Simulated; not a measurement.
# TiGa: a line through a two-coordinate scan, part 2 of 2

One line of a two-coordinate grid on TiGa (P4/mmm, No. 123; 2 atoms in the cell): lattice constant a (and b) is varied, at lattice constant c = 4.338 Å.

DFT LDA, scalar-relativistic, plane waves, PAW.

### 7 Grid point (2.873 Å, 4.338 Å)

Input file input.yaml:

```yaml
crystal:
  lattice:
    - [2.8734, 0.0, 0.0]
    - [0.0, 2.8734, 0.0]
    - [0.0, 0.0, 4.3383]
  atoms:
    - { symbol: Ti, position: [0.5, 0.5, 0.5] }
    - { symbol: Ga, position: [0.0, 0.0, 0.0] }
basis:
  ecutwfc: 520.0
kpoints:
  mp_grid: { grid: [16, 16, 12] }
hamiltonian:
  xc: lda
scf:
  occupations: { method: gaussian, width: 0.15 }
output:
  forces: true
  stress: true
  eigenvalues: true
```

Run with:

```console
$ dft run input.yaml --threads 1 --pin off --max-ram 2048MiB --backend cpu --events-out ev --progress --plain --runs-dir out
```

What it wrote:

```text
[... 31 lines left out ...]
SCF 1 converged in 6 iterations: F = -6157.909398 eV  dr2 = 2.51e-8
SCF converged after 6 iterations
Free energy (F): -6157.909398 eV
Harris-Foulkes:  -6157.909398 eV  (|F-HF|=1.46e-8)
Internal energy: -6157.889095 eV  (E = F + TS)
E sigma→0 (E₀):  -6157.899246 eV
Entropy (-TS):   -0.020303 eV (-10.151 meV/atom)
Fermi energy:    11.211338 eV
--- Per-component energies (eV) ---
  E_band       = -195.629973
  E_kinetic    = 385.534904
  E_local      = -2589.381409  (includes V_loc(G=0)·N_el)
  E_nonlocal   = 438.152676
  E_hartree    = 1166.556294
  E_xc         = -164.497944
  E_vxc        = -178.964471  (∫ρ·V_xc dr)
  E_paw        = -2910.901096  (= ΣΔE_a)
  E_vpaw       = -584.085371  (= ΣTr[D̂ρ^β])
  E_aug_tail   = 0.000043  (compensation charges beyond the density's cutoff)
  E_ewald      = -2485.406993
  E_core_change = 2.054430  (= ΣΔE_core)
  E_smearing   = -0.020303  (= −TS)
  E_closure    = -0.000000  (closes the sum)
  Σ components = -6157.909398   (vs F -6157.909398, Δ=0.00e0)
--- Forces (eV/Å), atoms counted from 1 ---
  atom   1  Ti     0.00000000     0.00000000     0.00000000
  atom   2  Ga    -0.00000000     0.00000000     0.00000000
  max |Σ_I F_I| component: 4.98e-29 eV/Å
--- Stress (GPa, compression-positive) ---
      -16.263348       0.000000       0.000000
        0.000000     -16.263348       0.000000
        0.000000       0.000000     -21.888363
  P = ⅓ Tr σ = -18.1384 GPa (-181.384 kbar)
--- Band table (eV; the first three rows and the last of 315) ---
  k-point 0: bands = ["-45.1699", "-21.8591", "-21.4476", "-21.4476", "-3.5741", "-3.3972", "-3.2593", "-3.2593", "-3.2413", "1.6912", "9.4877", "10.1889", "10.4344", "13.1454", "13.1454", "14.0556", "15.8758"]
  k-point 1: bands = ["-45.1699", "-21.8597", "-21.4476", "-21.4476", "-3.5739", "-3.3963", "-3.2591", "-3.2591", "-3.2413", "1.7403", "9.0076", "10.4365", "10.5135", "13.1200", "13.1200", "14.0556", "16.1398"]
  k-point 2: bands = ["-45.1699", "-21.8612", "-21.4476", "-21.4476", "-3.5736", "-3.3939", "-3.2586", "-3.2586", "-3.2412", "1.8828", "8.2278", "10.4421", "10.8803", "13.0529", "13.0529", "14.0555", "16.8788"]
  k-point 314: bands = ["-45.0742", "-21.7978", "-21.7978", "-21.7721", "-3.4975", "-3.3723", "-3.3723", "-3.2044", "-3.1291", "8.8608", "9.1290", "9.1290", "10.3507", "12.8921", "14.9579", "15.1642", "15.1642"]
```

It took 23 s on 1 thread of Arm Neoverse N1, shared host; peak memory 0.48 GiB.

That is 242 meV/atom from the zero.

### 8 A run with other settings

input.yaml, as its differences from that of step 7:

```diff
@@ -16,5 +16,7 @@
   occupations: { method: gaussian, width: 0.15 }
+  convergence: { dr2_threshold: 0.0 }
+  max_iter: 100
 output:
   forces: true
+  eigenvalues: true
   stress: true
-  eigenvalues: true
```

Run with:

```console
$ dft run input.yaml --threads 1 --pin off --max-ram 2048MiB --backend cpu --events-out ev --progress --plain --runs-dir out
```

What it wrote:

```text
Error: invalid value for `scf.convergence.dr2_threshold`: must be finite and > 0; got 0 eV
```

Run time: 0.04 s. Hardware: 1 thread of Arm Neoverse N1, shared host; peak memory 0.03 GiB.

### 9 What went wrong

Nothing was computed: the input was turned down at the start. Its message: «invalid value for `scf.convergence.dr2_threshold`: must be finite and > 0; got 0 eV»

Look at the input: scf.convergence.dr2_threshold is 0.0. The program checks this value's range before starting, and it fails the check.

Fix: delete scf.convergence.dr2_threshold (the default then holds).

### 10 Point (2.938 Å, 4.338 Å)

input.yaml, as its differences from that of step 7:

```diff
@@ -2,4 +2,4 @@
   lattice:
-    - [2.8734, 0.0, 0.0]
-    - [0.0, 2.8734, 0.0]
+    - [2.9375, 0.0, 0.0]
+    - [0.0, 2.9375, 0.0]
     - [0.0, 0.0, 4.3383]
```

Run with:

```console
$ dft run input.yaml --threads 1 --pin off --max-ram 2048MiB --backend cpu --events-out ev --progress --plain --runs-dir out
```

What it wrote:

```text
Warning: RAYON_NUM_THREADS=1 ignored (pool sized by the plan → 1); use --threads N
[... 7 set-up lines as earlier in the session ...]
Crystal: 2 atoms, lattice volume = 37.435 Å³
Basis set: ecut = 520 eV, 1025 PW (Γ)
Bands: 17, of which v1, the nominal top of the filled ones, is band 13 counted from 1 (12 counted from 0)
[... 1 set-up line as earlier in the session ...]
Space group: P4/mmm (ITA 123), of the structure as read, at distance tolerance 3.3e-5 Å
k-points: 315 of 3072
[... 10 set-up lines as earlier in the session ...]
SCF iter   1: F=—  HF=-6157.736504 eV  |F-HF|=—  |Δ(HF+E_count)|=         —  Δρ=8.39e-3  dr2=2.40e-2  ethr=1.77e-3  ⟨swp⟩=4.8  Hψ=22432  notcnv=0
preconditioner: auto → none  [metal: Δε(μ)=0.003 eV  Ē_g=11.759 eV  σ=0.150 eV  W_gap=0.01  n_scr=6 (ndim 8)  ℏωp=25.0 eV  f_vac=0.000  D(μ)=1.83/eV (n_scr^D=16)  sad-step TF]
SCF iter   2: F=—  HF=-6157.734309 eV  |F-HF|=—  |Δ(HF+E_count)|=   2.19e-3  Δρ=5.02e-3  dr2=1.18e-2  ethr=9.60e-5  ⟨swp⟩=1.0  Hψ=7875  notcnv=0
SCF iter   3: F=—  HF=-6157.733722 eV  |F-HF|=—  |Δ(HF+E_count)|=   5.87e-4  Δρ=2.54e-3  dr2=2.26e-3  ethr=4.73e-5  ⟨swp⟩=2.0  Hψ=8023  notcnv=0
SCF iter   4: F=—  HF=-6157.732354 eV  |F-HF|=—  |Δ(HF+E_count)|=   1.37e-3  Δρ=2.42e-4  dr2=7.69e-6  ethr=9.05e-6  ⟨swp⟩=2.0  Hψ=7827  notcnv=0
SCF iter   5: F=—  HF=-6157.732356 eV  |F-HF|=—  |Δ(HF+E_count)|=   2.28e-6  Δρ=3.08e-5  dr2=2.62e-7  ethr=3.07e-8  ⟨swp⟩=2.9  Hψ=9256  notcnv=0
SCF iter   6: F=-6157.732356 eV  HF=-6157.732356 eV  |F-HF|=2.85e-8  |Δ(HF+E_count)|=   1.96e-7  Δρ=1.07e-5  dr2=4.27e-8  ethr=4.00e-10  ⟨swp⟩=5.3  Hψ=23768  notcnv=0
SCF 1 converged in 6 iterations: F = -6157.732356 eV  dr2 = 4.27e-8
SCF converged after 6 iterations
Free energy (F): -6157.732356 eV
Harris-Foulkes:  -6157.732356 eV  (|F-HF|=2.85e-8)
Internal energy: -6157.711681 eV  (E = F + TS)
E sigma→0 (E₀):  -6157.722019 eV
Entropy (-TS):   -0.020675 eV (-10.337 meV/atom)
Fermi energy:    10.594334 eV
--- Per-component energies (eV) ---
  E_band       = -211.001271
  E_kinetic    = 384.042444
  E_local      = -2644.916929  (includes V_loc(G=0)·N_el)
  E_nonlocal   = 438.161231
  E_hartree    = 1186.854920
  E_xc         = -163.795857
  E_vxc        = -178.043160  (∫ρ·V_xc dr)
  E_paw        = -2910.812064  (= ΣΔE_a)
  E_vpaw       = -583.955287  (= ΣTr[D̂ρ^β])
  E_aug_tail   = 0.000042  (compensation charges beyond the density's cutoff)
  E_ewald      = -2449.299898
  E_core_change = 2.054430  (= ΣΔE_core)
  E_smearing   = -0.020675  (= −TS)
  E_closure    = -0.000000  (closes the sum)
  Σ components = -6157.732356   (vs F -6157.732356, Δ=0.00e0)
--- Forces (eV/Å), atoms counted from 1 ---
  atom   1  Ti     0.00000000    -0.00000000     0.00000000
  atom   2  Ga    -0.00000000     0.00000000     0.00000000
  max |Σ_I F_I| component: 6.31e-30 eV/Å
--- Stress (GPa, compression-positive) ---
      -18.720293       0.000000       0.000000
        0.000000     -18.720293       0.000000
        0.000000       0.000000     -22.586088
  P = ⅓ Tr σ = -20.0089 GPa (-200.089 kbar)
--- Band table (eV; the first three rows and the last of 315) ---
  k-point 0: bands = ["-45.8828", "-22.5649", "-22.1943", "-22.1943", "-4.1275", "-3.9686", "-3.8575", "-3.8575", "-3.8473", "1.3392", "9.0045", "9.7850", "9.8803", "12.3734", "12.3734", "13.2101", "15.1360"]
  k-point 1: bands = ["-45.8828", "-22.5654", "-22.1943", "-22.1943", "-4.1273", "-3.9677", "-3.8573", "-3.8573", "-3.8473", "1.3882", "8.5504", "9.8828", "10.0724", "12.3471", "12.3471", "13.2101", "15.4150"]
  k-point 2: bands = ["-45.8827", "-22.5667", "-22.1943", "-22.1943", "-4.1271", "-3.9653", "-3.8570", "-3.8570", "-3.8472", "1.5306", "7.7789", "9.8895", "10.4069", "12.2776", "12.2776", "13.2101", "16.1895"]
  k-point 314: bands = ["-45.8093", "-22.4970", "-22.4790", "-22.4790", "-4.0619", "-3.9530", "-3.9530", "-3.8044", "-3.7482", "8.3756", "8.5732", "8.5732", "9.4323", "12.1830", "14.0439", "14.4813", "14.4813"]
```

Wall time 24 s (1 thread of Arm Neoverse N1, shared host); peak memory 0.49 GiB.

That is 331 meV/atom from the zero.

### 11 The line in numbers

The summary covers parts 1 to 2.

```
lattice constant a (and b) (Å)  step  energy (meV/atom)  slope (meV/atom per Å)  pressure (GPa)
                         2.553     3                119                    −870             5.2
                         2.617     4                 84                    −244            −2.1
                         2.681     –                 85                     264            −7.8
                         2.745     5                116                     669           −12.2
                         2.809     6                169                     999           −15.6
                         2.873     7                242                    1265           −18.1
                         2.938    10                331                    1489           −20.0
```

Energies count from the relaxed crystal. Rows without a step come from runs not printed here or follow by symmetry. Slopes come from the forces (and the stress, where the cell changes), not from differences of energies.

| run | outcome |
| --- | --- |
| step 8, run with dr2_threshold 0.0 (against step 7) | refused |

In words: Along the line the energy is lowest at 2.617 Å, 84 meV/atom from the zero. Energies and slopes round the minimum, fitted together, put the minimum at 2.6464 Å, with a curvature of about 8000 meV/atom per Å². The highest point computed, at 2.938 Å, lies 247 meV/atom above the lowest. This is one cut through a surface in two coordinates; the map's lowest point lies off it.
